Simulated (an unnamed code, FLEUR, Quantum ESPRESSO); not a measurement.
# LaS: programs and potentials compared

```
La S
1.0
     0.00000    2.92700    2.92700
     2.92700    0.00000    2.92700
     2.92700    2.92700    0.00000
La S
1 1
Direct
  0.00000 0.00000 0.00000
  0.50000 0.50000 0.50000
```

Alike in all runs: task equation of state; functional LDA; k mesh 8 × 8 × 8; occupations fermi-dirac, width 0.05 eV; no spin polarisation; no spin-orbit coupling. LDA stands for any of its common fits.

```csv
program and potentials,plane-wave cutoff (eV),notes,equilibrium volume (Å³/atom),bulk modulus (GPa)
"unnamed code, all-electron LAPW, scalar-relativistic",-,-,24.01,95.1
"Quantum ESPRESSO, GBRV 1.5 LDA",612,-,24.02,95.7
"FLEUR, all-electron, FLAPW",-,-,24.00,95.2
```

The equilibrium volume spans 24.00 (FLEUR, all-electron, FLAPW) to 24.02 Å³/atom (Quantum ESPRESSO, GBRV 1.5 LDA), with all-electron results at 24.00 to 24.01. The bulk modulus spans 95.1 (unnamed code, all-electron LAPW, scalar-relativistic) to 95.7 GPa (Quantum ESPRESSO, GBRV 1.5 LDA), with all-electron results at 95.1 to 95.2.

The functional is the same throughout but for its coding, so the spread measures potentials, basis and numerics; runs on potential files found faulty are left out.

Wall time of the runs with 2 atoms in the input, where recorded: LDA equation of state in the unnamed code, 24 s on 2 threads of Arm Neoverse V1. The hosts were shared, so the times are rough. The unnamed code was a development build. Quantum ESPRESSO was version 7.5.
